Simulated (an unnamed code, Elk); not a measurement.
Deep levels in LaP

```
La P
1.0
     0.00000    3.01250    3.01250
     3.01250    0.00000    3.01250
     3.01250    3.01250    0.00000
La P
1 1
Direct
  0.00000 0.00000 0.00000
  0.50000 0.50000 0.50000
```

Atom numbers follow the list: La1, P2.

The cell is COD entry 1538844, as deposited and not checked against the literature; nothing was relaxed.

Level of theory: DFT, PBE, all-electron APW+lo, Dirac cores, scalar-relativistic bands in Elk 11.2.3 with local patches.

The runs use a Γ-centred 10×10×10 k mesh, Fermi–Dirac smearing of 0.0272 eV, R·Kmax = 8 on the mean sphere radius, lmax = 10, no spin polarisation; local orbitals for empty d or f shells were added to the species files; the unnamed code's LAPW agrees with Elk's plain run of this crystal in finding no gap (where the two part, Elk's levels and gaps are left out).

Levels are Kohn–Sham eigenvalues in eV below the Fermi level. Cores are solved by the Dirac equation on point nuclei, without Breit or QED terms; the bands are scalar-relativistic. These are initial-state values: measured binding energies are usually larger (except deep s levels of the heaviest atoms), while splittings and shifts carry over better.

P2 (sphere radius 2.20 bohr, 13.36 e inside): 1s 2076.3, 2s 166.55, 2p1/2 117.64, 2p3/2 116.72

(1) List the core levels of La1.

(2) What are the spin–orbit splittings of the core shells of P2?

Answers

(1) 1s 38712.4, 2s 6153.7, 2p1/2 5802.9, 2p3/2 5389.7, 3s 1310.13, 3p1/2 1162.29, 3p3/2 1081.77, 3d3/2 822.96, 3d5/2 805.73, 4s 258.47, 4p1/2 204.08, 4p3/2 186.97, 4d3/2 97.86, 4d5/2 94.89.

(2) 2p 0.9 eV.

Wall-clock times with 2 atoms in the input: unnamed code, 19 s on one thread of Arm Neoverse V1. The hosts were shared, and the unnamed code was a development build.
